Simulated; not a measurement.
**EuMg₂Sb₂**

Computed with an electronic-structure code (plane waves, PAW, 420 eV cutoff): PBE, scalar-relativistic, collinear spin, Γ-centred 8×8×4 mesh, 0.05 eV Gaussian smearing; PAW files: the program's generated set soft_2.

```xyz
5
Lattice="4.7256 0.0000 0.0000 -2.3628 4.0925 0.0000 0.0000 0.0000 7.6717" Properties=species:S:1:pos:R:3 pbc="T T T"
Eu    0.0000    0.0000    0.0000
Mg    0.0000    2.7283    4.8433
Mg    2.3628    1.3642    2.8284
Sb    2.3628    1.3642    5.7570
Sb    0.0000    2.7283    1.9146
```

The chain of runs began from a cell as deposited in COD, expanded in volume.

Magnetic state: ferromagnetic, site spin moments Eu 6.87 μB.

The run above is the reference. The same cell was run again with other input settings; several of them aren't fit for production, so the rows show the settings' effect and aren't properties of the material.

```tsv
keys changed	outcome	ΔE (meV/atom)	P (GPa)	gap on the mesh (eV)	cell moment (μB)	largest force component (eV/Å)	SCF iterations	rough core-seconds	new warnings
none (reference)	converged	0.0	0.0	metal	7.00	0.001	–	–	–
kpoints.mp_grid.grid: [8, 8, 4] → [4, 4, 2]; scf.initial_density.chi_scale: 0.1	converged	12.5	0.0	metal	7.00	0.004	14	15	–
hamiltonian.hubbard: {"sites": [{"species": "Eu", "l": "f", "u_eff": 5.0}], "double_counting": "fll"}	converged	–	0.5	0.39	7.00	0.082	13	90	–
kpoints.mp_grid.grid: [8, 8, 4] → [5, 5, 3]	converged	4.8	0.0	metal	7.00	0.005	14	17	–
basis.ecutrho_ratio: 4 → 9; accuracy: "low"	converged	0.0	0.0	metal	7.00	0.001	14	50	–
```

ΔE is the energy with the smearing extrapolated to zero. It is left out where the change alters the Hamiltonian or the spin treatment. The varied runs start from atomic densities (corrected by the program's trained start where that serves), with the default search for lower states unless a row changes it, while the reference went on from a saved state, so a magnet may end in another state whatever the setting.

What happens with these changes: hamiltonian.xc: "pbe" → "lda"; hamiltonian.hubbard: {"sites": [{"species": "Eu", "l": "f", "u_eff": 8.0}], "double_counting": "fll"}?

outcome converged, P (GPa) -2.5, gap on the mesh (eV) 0.43, cell moment (μB) 7.00, largest force component (eV/Å) 0.079, SCF iterations 12, rough core-seconds 80.

What happens with these changes: hamiltonian.xc: "pbe" → "r2scan"; scf.lower_state_search: "light"?

outcome converged, P (GPa) -0.4, gap on the mesh (eV) 0.03, cell moment (μB) 7.00, largest force component (eV/Å) 0.147, SCF iterations 19, rough core-seconds 110, new warnings cutoff below recommended.

1 further run (cut off, refused for memory, with changed atoms or starts, or in doubt) is left out.

Of the reference: Semilocal functionals without a Hubbard U often give a metal, as here, for f-electron compounds that are insulators. For elements this heavy, spin–orbit coupling would shift levels and gaps; it isn't included here. The run wasn't fully tested for a lower electronic state. Site moments are of spin, integrated over atomic spheres.

Hardware for the timed runs behind this: 4 threads of Arm Neoverse V2. The hosts were shared with other jobs. The program was a development build.
